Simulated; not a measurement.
The system is EuAl4.

```
Eu Al
1.0
    -2.16794    2.16794    5.59596
     2.16794   -2.16794    5.59596
     2.16794    2.16794   -5.59596
Eu Al
1 4
Direct
  0.00000 0.00000 0.00000
  0.38578 0.38578 0.00000
  0.61422 0.61422 0.00000
  0.25000 0.75000 0.50000
  0.75000 0.25000 0.50000
```

The cell is a database's computed one.

Program: an electronic-structure code. Alike in all runs: potentials or basis built-in PAW; cell as given; k mesh 9 × 9 × 9; smearing fermi-dirac 0.05 eV.

Question: Order these runs on this cell by their pressure, lowest first.
A. level r2SCAN; spin collinear, ferromagnetic start; cutoff (eV) 500
B. level PBEsol; spin non-collinear, ferromagnetic start, SOC; cutoff (eV) 420; points for each segment of the path 14
C. level LDA; spin collinear, ferromagnetic start; cutoff (eV) 420

Answer: C (-3.4 GPa), B (-1.7 GPa), A (-0.1 GPa).

Caveats: the PAW data sets come from PBE, with cores solved anew for the run's functional, which leaves a small shift of forces and pressure; the density of states is complete only up to the lowest level of the last band computed (some runs); the magnetic or orbital state may not be the lowest (some runs).

Not every run made on this cell is shown here.

Cost: of two of the runs behind this (inputs of 5 atoms), the shorter needed 53 s of wall time and the longer 2 min, on 2 threads of Arm Neoverse V2. Launch command: `dft run input.yaml --threads 2 --pin off --max-ram 5632MiB --backend cpu --events-out ev --progress --plain --runs-dir out`. The hosts were shared, and the program was a development build.
